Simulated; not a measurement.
## Ca on a Cd site in CdTe

Level of theory: PBEsol, no spin polarisation, scalar-relativistic; plane waves to 420 eV (PAW set soft_2), k-mesh 2×2×2 shifted by half a step.

The relaxed host crystal (Kohn–Sham gap 0.65 eV):

```yaml
crystal:
  lattice:
    - [0.00000, 3.24554, 3.24554]
    - [3.24554, 0.00000, 3.24554]
    - [3.24554, 3.24554, 0.00000]
  atoms:
    - { symbol: Cd, position: [0.00000, 0.00000, 0.00000] }
    - { symbol: Te, position: [0.25000, 0.25000, 0.25000] }
```

Supercell of 32 atoms, rows of the matrix [[1,-3,1],[-3,1,1],[1,1,-3]] times the cell vectors; Ca on a Cd site at (0.000, 0.000, 0.000) in fractions of the cell above. Atoms are relaxed at the host's cell.

Distances from the Ca atom (Å), by shell of the perfect crystal:

```
shell  perfect crystal  relaxed, charge 0
 4 Te             2.81               2.99
```

```json
{"charge": "0", "gap of the cell on the mesh (eV)": "2.32", "carriers": "none in the bands"}
```

On this mesh the host's own supercell has a gap of 2.28 eV.

Formation energy of the neutral defect: -1.68 eV, taking atoms from and to the elements' standard states (no corrections for gases), so it belongs to those chemical potentials alone.

A negative value doesn't mean that the atoms enter by themselves: with the elements as reservoirs, compounds of them would form first.

Caveats: semilocal functionals make gaps too small, which shifts levels too; small supercell, so energies and levels can be off by tenths of an eV; the atoms kept the symmetry of the start, so a distorted state could lie lower.

Calcium replaces cadmium as an isovalent cation: both supply two valence electrons to the bonds with tellurium, so the neutral substitution leaves no carriers in the bands. The main response is structural. The four Te neighbours move outward, from 2.81 to 2.99 Å, as expected for the larger Ca²⁺ ion and its more ionic, less directional bonding.

The negative formation energy probably reflects how electropositive calcium is: oxidising the metal and binding it to telluride gains more energy than is spent on releasing cadmium and straining the surrounding lattice.

The gap on the mesh hardly changes, from 2.28 to 2.32 eV. The slight increase fits the higher-lying Ca 4s states and the loss of Cd 4d–Te 5p repulsion at the site, though it is too small to establish either cause. Both values lie far above the host's 0.65 eV because the shifted mesh misses the zone centre, where CdTe has its direct gap, so the effect of calcium on the true band edges remains open.

Cost: 4 of the runs behind this (inputs of 2 to 32 atoms) took 1.8 to 74 s of wall time each, on 8 threads of Arm Neoverse V2. Of these: PBEsol cell relaxation (2 atoms), 3.5 s; PBEsol single point (32 atoms), 17 s; PBEsol relaxation (32 atoms), 74 s. Launch command: `dft run input.yaml --threads 8 --pin off --max-ram 16384MiB --backend cpu --events-out ev --progress --plain --runs-dir out`. This isn't a like-for-like benchmark. The machines were shared, and the program was a development build.
